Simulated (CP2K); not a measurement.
ZrO2:

```xyz
12
Lattice="5.1487 0.0000 0.0000 0.0000 5.2023 0.0000 -0.8478 0.0000 5.2552" Properties=species:S:1:pos:R:3 pbc="T T T"
Zr    0.8210    2.3946    3.7259
Zr    3.0560    4.9958    4.1568
Zr    3.4799    2.8077    1.5293
Zr    1.2449    0.2065    1.0983
O    -0.3601    0.8766    4.4474
O     4.2372    3.4777    3.4353
O     4.6611    4.3257    0.8077
O     0.0637    1.7246    1.8199
O     1.4816    3.8710    5.1459
O     2.3954    1.2699    2.7369
O     2.8193    1.3313    0.1093
O     1.9055    3.9324    2.5183
```

Base run:

```yaml
Program: CP2K 2026.2
Functional: TASK
Potentials_or_basis: POTENTIAL_UZH Zr GTH-PBE-q12, O GTH-PBE-q6; DZVP-MOLOPT-PBE-GTH basis
Density_cutoff: 11565 eV
k_mesh: 4 × 4 × 4
Occupations: fermi-dirac, width 0.05 eV
Spin: no spin polarisation
```

Its results: band gap on the k mesh 4.85 eV, indirect (least direct gap 4.92 eV); pressure 16.3 GPa; largest force 0.193 eV/Å.

**Question.** After a change of settings the same cell gave: band gap on the k mesh 3.63 eV, indirect (least direct gap 3.70 eV); pressure 2.7 GPa; largest force 0.178 eV/Å. Which change was it?
A. functional from TASK to LDA
B. functional from TASK to vdW-DF-cx
C. functional from TASK to PBEsol
D. functional from TASK to BLYP

**Answer.** B.

Caveats: the potentials were made for another functional, which shifts forces and pressure; the basis of atomic orbitals isn't converged, which shifts pressures, moduli and gaps.

Cost: 7 timed runs behind this (inputs of 12 atoms) took 2.9 to 8.8 min of wall time each (median 3 min), on one thread of Arm Neoverse V2. Launch command: `OMP_NUM_THREADS=1 cp2k.psmp -i zro2_charges.inp -o zro2_charges.out`. The hosts were shared with other jobs.
